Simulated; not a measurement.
ZnNi: pressure against volume

ZnNi, P4/mmm, a = 2.693 Å, c = 3.189 Å. The structure is a COD entry; whether it is the stable form wasn't checked. The program: r2SCAN, PAW, 500 eV, Γ-centred 16×16×14 mesh on 2 atoms, Gaussian smearing 0.10 eV; no spin polarisation. Shape and atoms are relaxed at each volume; pressure is positive in compression.

```tsv
V (Å³/atom)	P (GPa)
10.173	?
10.520	20.06
10.867	12.18
11.214	5.56
11.560	0.00
11.907	-4.68
12.254	-8.60
12.716	-12.87
```

Question: Take V0 = 11.560 Å³/atom, fit the third-order Birch–Murnaghan form to the other rows, and predict the missing pressure.

Answer: With the Eulerian strain f = ½[(V0/V)^(2/3) − 1] and y = P/[3f(1 + 2f)^(5/2)], the form is the line y = B0 + 1.5 B0 (B0′ − 4) f. Rows (f, y): 0.03243, 176.2; 0.02104, 174.1; 0.01023, 172.2; -0.00976, 167.9; -0.01906, 165.7; -0.03078, 163.4. Means f = 0.0006833, y = 169.92; Σ(Δf)² = 0.003002, ΣΔfΔy = 0.6158; the slope is their ratio. y = 169.8 + 205.1 f GPa, so B0 = 169.8 GPa and B0′ = 4 + 2 × (205.1)/(3 × 169.8) = 4.81. At V = 10.173, f = 0.04447, y = 178.92 and P = 29.54 GPa. The run gave 29.46 GPa, so the fit is 0.08 GPa too high, a small miss on the scale of the series.

Wall time of the runs with 2 atoms in the input, where recorded: r2SCAN fixed-volume relaxation (7 runs), 36 to 51 s each; r2SCAN cell relaxation, 3.3 min. They ran on one thread of Arm Neoverse V2. The times give a sense of scale, and aren't a controlled comparison. The hosts were shared, so the times are rough. The program was a development build.
